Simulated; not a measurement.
# SrTl under strain

Computed with DFT PBEsol, scalar-relativistic, plane waves, PAW. Run with 420 eV cutoff, 14×14×14 k-mesh, Gaussian smearing of 0.10 eV, no spin polarisation.

Reference structure (relaxed):

```
CELL_PARAMETERS angstrom
4.02143 0.00000 0.00000
0.00000 4.02143 0.00000
0.00000 0.00000 4.02143
ATOMIC_POSITIONS crystal
Sr 0.00000 0.00000 0.00000
Tl 0.50000 0.50000 0.50000
```

Deformation: all cell vectors scaled alike, the atoms relaxed, all within the symmetry that the strain leaves. Energies are extrapolated to zero smearing.

Spin–orbit coupling is left out, which can shift energies with elements as heavy as these.

(1) Give the structure at -1.0 %.

Answers

(1)
```
CELL_PARAMETERS angstrom
3.98122 0.00000 0.00000
0.00000 3.98122 0.00000
0.00000 0.00000 3.98122
ATOMIC_POSITIONS crystal
Sr 0.00000 0.00000 0.00000
Tl 0.50000 0.50000 0.50000
```
Space group Pm-3m (221), 2.7 meV/atom over the relaxed crystal.

Time and hardware: 7 of the runs behind this (PBEsol single point; inputs of 2 atoms) took 6.7 to 7.8 s of wall time each (median 7.2 s), on one thread of Arm Neoverse V1. The hosts were shared with other jobs. The program was a development build.
